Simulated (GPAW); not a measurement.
Crystal: LiO.

```
CELL_PARAMETERS angstrom
2.67161 0.00000 0.00000
0.00000 2.67161 0.00000
0.00000 0.00000 2.13188
ATOMIC_POSITIONS crystal
O 0.50000 0.50000 0.50000
Li 0.00000 0.00000 0.00000
```

The cell comes from a database or a generator and needn't be the stable form of this composition.

Base run:

| Quantity | Value |
| --- | --- |
| Program | GPAW 26.7.0 |
| Functional | PBEsol |
| Potentials or basis | PAW data sets generated in the run's folder for this functional |
| Cutoff | 800 eV |
| Basis | pw |
| k mesh | 10 × 10 × 12 |
| Occupations | fermi-dirac, width 0.05 eV |
| Spin | no spin polarisation |

Its results: pressure -5.4 GPa.

Task: After a change of settings the same cell gave: pressure 0.7 GPa. Which change was it?
A. functional from PBEsol to LDA; potentials or basis from PAW data sets generated in the run's folder for this functional to the program's PAW data sets (release 1.2.1) made for this functional
B. functional from PBEsol to BLYP
C. functional from PBEsol to revPBE; potentials or basis from PAW data sets generated in the run's folder for this functional to the program's PAW data sets (release 1.2.1) made for this functional

Result: B.

BLYP binds less tightly than PBEsol, so the same cell stands under more pressure.

Caveats: an odd number of electrons without spin polarisation forces a metal; a magnetic or distorted state may lie lower.

Runs at the PBE level aren't shown here.

Wall times with 2 atoms in the input: BLYP band structure, 14 s; LDA band structure, 14 s; revPBE band structure, 15 s; PBEsol band structure, 16 s. They ran on one thread of Intel Xeon 6975P-C (Granite Rapids). Each time covers all that its run computed. The hosts were shared, so the times are rough.
